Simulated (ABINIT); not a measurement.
# Ti (Im-3m) in ABINIT: a series of runs

Aim: see how the results for Ti move with the level of theory and the settings. Levels: LDA, PBEsol. Tasks: equation of state.

All numbers are computed with ABINIT 10.8.3 (patched build); they aren't measurements. Logs are shortened: lines on timing, memory, paths and dates and some standing lists are left out, and cuts for length are marked. The log counts tension as positive stress, the text compression.

### 1 Starting point

The structure is cubic, space group Im-3m (No. 229). The conventional cell has a = 3.282 Å, b = 3.282 Å, c = 3.282 Å, α = 90.00°, β = 90.00°, γ = 90.00°. Around Ti (site symmetry m-3m) lie 8 Ti at 2.84 Å.

This isn't the form of Ti at room conditions, which is hcp.

### 2 Equation of state, LDA

Contents of run.abi:

```
# Datasets: one volume each
ndtset 7
getwfk -1
scalecart1 3*0.9795861087
scalecart2 3*0.9864848297
scalecart3 3*0.9932883884
scalecart4 3*1.0000000000
scalecart5 3*1.0066227096
scalecart6 3*1.0131594038
scalecart7 3*1.0196128224

# Pseudopotentials
pp_dirpath "./"
pseudos "Ti.GGA_PBE-JTH.xml"

# Structure
acell 3*1.0
rprim
    -3.1010405705     3.1010405705     3.1010405705
     3.1010405705    -3.1010405705     3.1010405705
     3.1010405705     3.1010405705    -3.1010405705
ntypat 1
znucl 22
natom 1
typat 1
xred
     0.0000000000     0.0000000000     0.0000000000

# Plane-wave basis
ecut 489.804952 eV
pawecutdg 36.0

# k points
kptopt 1
ngkpt 11 11 11
nshiftk 1
shiftk 0.0 0.0 0.0

# Exchange and correlation
ixc 7

# Bands and occupations
nband 10
occopt 3
tsmear 0.00183747

# SCF cycle
nstep 100
tolvrs 1.0e-9

# Output
iomode 3
prtwf 1
prtden 0
prteig 0
prtebands 0
```

Potentials or basis: JTH PAW PBE v2.0.

On the command line:

```console
$ abinit run.abi > log 2>&1
```

run.abo:

```text
.Version 10.8.3 of ABINIT
 DATASET    1 : space group Im -3 m (#229); Bravais cI (body-center cubic)
================================================================================
 Values of the parameters that define the memory need for DATASET  1.
     intxc =       0    ionmov =       0      iscf =      17    lmnmax =      18
     lnmax =       6     mgfft =      24  mpssoang =       3    mqgrid =    3001
     natom =       1  nloc_mem =       2    nspden =       1   nspinor =       1
    nsppol =       1      nsym =      48    n1xccc =       1    ntypat =       1
    occopt =       3   xclevel =       1
       mpw =         420          nfft =       13824          nkpt =          56
 PAW method is used; the additional fine FFT grid is defined by:
   mgfftf=        30    nfftf =     27000
================================================================================
================================================================================
[... 71 lines left out ...]
 DATASET    7 : space group Im -3 m (#229); Bravais cI (body-center cubic)
================================================================================
 Values of the parameters that define the memory need for DATASET  7.
     intxc =       0    ionmov =       0      iscf =      17    lmnmax =      18
     lnmax =       6     mgfft =      24  mpssoang =       3    mqgrid =    3001
     natom =       1  nloc_mem =       2    nspden =       1   nspinor =       1
    nsppol =       1      nsym =      48    n1xccc =       1    ntypat =       1
    occopt =       3   xclevel =       1
       mpw =         472          nfft =       13824          nkpt =          56
 PAW method is used; the additional fine FFT grid is defined by:
   mgfftf=        30    nfftf =     27000
================================================================================
================================================================================

--------------------------------------------------------------------------------
------------- Echo of variables that govern the present computation ------------
--------------------------------------------------------------------------------
 -outvars: echo values of preprocessed input variables --------
            acell      1.0000000000E+00  1.0000000000E+00  1.0000000000E+00 Bohr
              amu      4.78800000E+01
             ecut      1.80000000E+01 Hartree
           getwfk          -1
                       outvar_i_n : Printing only first  50 k-points.
              ixc           7
           jdtset        1    2    3    4    5    6    7
                       outvar_i_n : Printing only first  50 k-points.
         kptrlatt       11    0    0      0   11    0      0    0   11
          kptrlen1     5.78766491E+01
          kptrlen2     5.82842445E+01
          kptrlen3     5.86862175E+01
          kptrlen4     5.90827581E+01
          kptrlen5     5.94740460E+01
          kptrlen6     5.98602519E+01
          kptrlen7     6.02415377E+01
            natom           1
            nband          10
[... 37 lines left out ...]
            typat      1
           useylm           1
                       outvars : Printing only first  50 k-points.
            znucl       22.00000

================================================================================

 chkinp: Checking input parameters for consistency, jdtset=   1.

 chkinp: Checking input parameters for consistency, jdtset=   2.
[... 46 lines left out ...]
 getcut: wavevector=  0.0000  0.0000  0.0000  ngfft=  30  30  30
         ecut(hartree)=     36.000   => boxcut(ratio)=   2.11103

--- Pseudopotential description ------------------------------------------------
- pspini: atom type   1  psp file is ./Ti.GGA_PBE-JTH.xml
 Pseudopotential format is: paw10
 basis_size (lnmax)=  6 (lmn_size= 18), orbitals=   0   0   1   1   2   2
 Spheres core radius: rc_sph= 2.30802695
 Shapefunction is BESSEL type: shapef(r,l)=aa(1,l)*jl(q(1,l)*r)+aa(2,l)*jl(q(2,l)*r)
 Radius for shape functions =  2.01037111
 Compensation charge density is not taken into account in XC energy/potential

   3.05946380E+02                                ecore*ucvol(ha*bohr**3)
--------------------------------------------------------------------------------

================================================================================

--- !BeginCycle
iteration_state: {dtset: 1, }
solver: {iscf: 17, nstep: 100, nline: 4, wfoptalg: 10, }
tolerances: {tolvrs: 1.00E-09, }
...
[... 1207 lines left out ...]
-Cartesian components of stress tensor (GPa)         [Pressure= -1.4887E+01 GPa]
- sigma(1 1)=  1.48871602E+01  sigma(3 2)=  0.00000000E+00
- sigma(2 2)=  1.48871602E+01  sigma(3 1)=  0.00000000E+00
- sigma(3 3)=  1.48871602E+01  sigma(2 1)=  0.00000000E+00

== END DATASET(S) ==============================================================
================================================================================

 -outvars: echo values of variables after computation  --------
            acell      1.0000000000E+00  1.0000000000E+00  1.0000000000E+00 Bohr
           etotal1    -5.8702883831E+01
           etotal2    -5.8702394986E+01
           etotal3    -5.8701744439E+01
           etotal4    -5.8700947567E+01
           etotal5    -5.8700018301E+01
           etotal6    -5.8698970046E+01
           etotal7    -5.8697814403E+01
            fcart1    -0.0000000000E+00 -0.0000000000E+00 -0.0000000000E+00
            fcart2    -0.0000000000E+00 -0.0000000000E+00 -0.0000000000E+00
            fcart3    -0.0000000000E+00 -0.0000000000E+00 -0.0000000000E+00
            fcart4    -0.0000000000E+00 -0.0000000000E+00 -0.0000000000E+00
            fcart5    -0.0000000000E+00 -0.0000000000E+00 -0.0000000000E+00
            fcart6    -0.0000000000E+00 -0.0000000000E+00 -0.0000000000E+00
            fcart7    -0.0000000000E+00 -0.0000000000E+00 -0.0000000000E+00
            rprim1    -3.0377362654E+00  3.0377362654E+00  3.0377362654E+00
                       3.0377362654E+00 -3.0377362654E+00  3.0377362654E+00
                       3.0377362654E+00  3.0377362654E+00 -3.0377362654E+00
[... 17 lines left out ...]
                       3.1618607285E+00  3.1618607285E+00 -3.1618607285E+00
           strten1     1.6941011441E-04  1.6941011441E-04  1.6941011441E-04
                       0.0000000000E+00  0.0000000000E+00  0.0000000000E+00
           strten2     2.4055062595E-04  2.4055062595E-04  2.4055062595E-04
                       0.0000000000E+00  0.0000000000E+00  0.0000000000E+00
           strten3     3.0496454208E-04  3.0496454208E-04  3.0496454208E-04
                       0.0000000000E+00  0.0000000000E+00  0.0000000000E+00
           strten4     3.6319047752E-04  3.6319047752E-04  3.6319047752E-04
                       0.0000000000E+00  0.0000000000E+00  0.0000000000E+00
           strten5     4.1576680274E-04  4.1576680274E-04  4.1576680274E-04
                       0.0000000000E+00  0.0000000000E+00  0.0000000000E+00
           strten6     4.6320416732E-04  4.6320416732E-04  4.6320416732E-04
                       0.0000000000E+00  0.0000000000E+00  0.0000000000E+00
           strten7     5.0600429194E-04  5.0600429194E-04  5.0600429194E-04
                       0.0000000000E+00  0.0000000000E+00  0.0000000000E+00
 Calculation completed.
```

Run time: 47 s. Hardware: 1 thread of Arm Neoverse V1, shared host; peak memory 0.11 GiB.

What came out:

```yaml
Equilibrium_volume: "15.90 Å³/atom (rough: see the caveat)"
Bulk_modulus: 122 GPa (rough)
```

Energy against volume, from the lowest point:
```tsv
volume (Å³/atom)	energy (meV/atom)
16.616	0.00
16.969	13.30
17.323	31.00
17.676	52.69
18.030	77.98
18.383	106.50
18.737	137.95
```

Caveat: pressures at fixed basis lie under the slope of the energies; the minimum lies near or beyond the end of the volumes run; the PAW data sets were made with another functional, which shifts forces and pressure a little.

### 3 Equation of state, PBEsol

run.abi: that of step 2 with these lines changed.

```diff
@@ -31,2 +31,3 @@
 pawecutdg 36.0
+pawxcdev 0
 
@@ -39,3 +40,3 @@
 # Exchange and correlation
-ixc 7
+ixc -116133
```

Potentials or basis: JTH PAW PBE v2.0.

On the command line:

```console
$ abinit run.abi > log 2>&1
```

Run time: 63 s. Hardware: 1 thread of Arm Neoverse V1, shared host; peak memory 0.13 GiB.

Results (log left out):

| Quantity | Value |
| --- | --- |
| Equilibrium volume | 16.57 Å³/atom (rough: see the caveat) |
| Bulk modulus | 114 GPa (rough) |

Energy against volume, from the lowest point:
```csv
volume (Å³/atom),energy (meV/atom)
16.616,0.00
16.969,3.32
17.323,11.40
17.676,23.82
18.030,40.20
18.383,60.11
18.737,83.26
```

Caveat: pressures at fixed basis lie under the slope of the energies; the minimum lies near or beyond the end of the volumes run; the PAW data sets were made with another functional, which shifts forces and pressure a little.
